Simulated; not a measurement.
Input for the program (plane-wave DFT), ScGa3:

```yaml
crystal:
  lattice:
    - [4.095, 0.0, 0.0]
    - [0.0, 4.095, 0.0]
    - [0.0, 0.0, 4.095]
  atoms:
    - { symbol: Sc, position: [0.0, 0.0, 0.0] }
    - { symbol: Ga, position: [0.0, 0.5, 0.5] }
    - { symbol: Ga, position: [0.5, 0.0, 0.5] }
    - { symbol: Ga, position: [0.5, 0.5, 0.0] }
basis:
  ecutwfc: 420
kpoints:
  mp_grid: { grid: [2, 2, 2] }
hamiltonian:
  xc: pbe
scf:
  occupations: { method: tetrahedron }
output:
  forces: true
  stress: true
  eigenvalues: true
```

Command:

```bash
dft run input.yaml --threads 1 --pin off --max-ram 1331MiB --backend cpu --events-out ev --progress --plain --runs-dir out
```

From the log (HF is the Harris–Foulkes energy, dr2 the density residual in eV):

```text
Warning: output.forces, output.stress, relax.cell or npt_langevin: where a Kohn–Sham band that disperses or a degenerate level is filled in part under the method tetrahedron, the forces or the stress that this run publishes need not agree with its energy (scf.occupations.method in the input reference, under Limitations); prefer a smearing scheme for the forces or the stress
band count auto-derived: 35 (N_el = 50.0; filled up to band 25; 30 by the electrons, moments and atoms)
Pseudopotential: Sc, paw, valence charge 11, recommended cutoff 420 eV (normal)
Pseudopotential: Ga, paw, valence charge 13, recommended cutoff 420 eV (normal)
Crystal: 4 atoms, lattice volume = 68.669 Å³
Basis set: ecut = 420 eV, 1357 PW (Γ), exchange–correlation on 60×60×60 points (8 copies of the dense FFT grid, shifted against one another)
Bands: 35, of which v1, the nominal top of the filled ones, is band 25 counted from 1 (24 counted from 0)
Symmetry: 48 space group operations
Space group: Pm-3m (ITA 221), of the structure as read, at distance tolerance 4.1e-5 Å
k-points: 4 of 8
Initial density: superposition of atomic densities, corrected by the library's trained network
SCF iter   1: HF=-13486.428979 eV  Δρ=1.17e-2  dr2=1.75e-1
SCF iter   2: HF=-13486.412715 eV  Δρ=6.22e-3  dr2=4.64e-2
SCF iter   3: HF=-13486.411024 eV  Δρ=2.21e-3  dr2=6.82e-3
SCF iter   4: HF=-13486.412926 eV  Δρ=6.82e-4  dr2=4.14e-4
SCF iter   5: HF=-13486.412848 eV  Δρ=4.12e-4  dr2=8.40e-5
SCF iter   6: HF=-13486.412690 eV  Δρ=1.13e-4  dr2=5.91e-6
SCF iter   7: HF=-13486.412698 eV  Δρ=2.30e-5  dr2=3.54e-7
SCF iter   8: F=-13486.412687 eV  HF=-13486.412687 eV  Δρ=3.89e-6  dr2=8.66e-9
SCF 1 converged in 8 iterations: F = -13486.412687 eV  dr2 = 8.66e-9
SCF converged after 8 iterations
Stability not checked: this state was not tested for a lower state beside it, because cold or Methfessel-Paxton smearing, or corrected tetrahedra, fill the levels in a way that the test cannot read (fill_not_monotonic; see scf.lower_state_search)
Free energy (F): -13486.412687 eV
E sigma→0 (E₀):  -13486.412687 eV
Entropy (-TS):   -0.032614 eV (-8.153 meV/atom)
Fermi energy:    11.416522 eV
--- Forces (eV/Å), atoms counted from 1 ---
  atom   1  Sc    -0.00000000    -0.00000000     0.00000000
  atom   2  Ga    -0.00000000     0.00000000     0.00000000
  atom   3  Ga    -0.00000000    -0.00000000     0.00000000
  atom   4  Ga    -0.00000000    -0.00000000    -0.00000000
--- Stress (GPa, compression-positive) ---
        4.431907       0.000000       0.000000
        0.000000       4.431907       0.000000
        0.000000       0.000000       4.431907
  P = ⅓ Tr σ = 4.4319 GPa (44.319 kbar)
```

These settings were drawn at random to show what each does; none of the numbers is a converged property of the crystal.

Of two timed runs behind this (PBE single point; inputs of 4 atoms), the shorter took 1.8 s of wall time and the longer 2.8 s, on one thread (processor not recorded). The program was a development build.
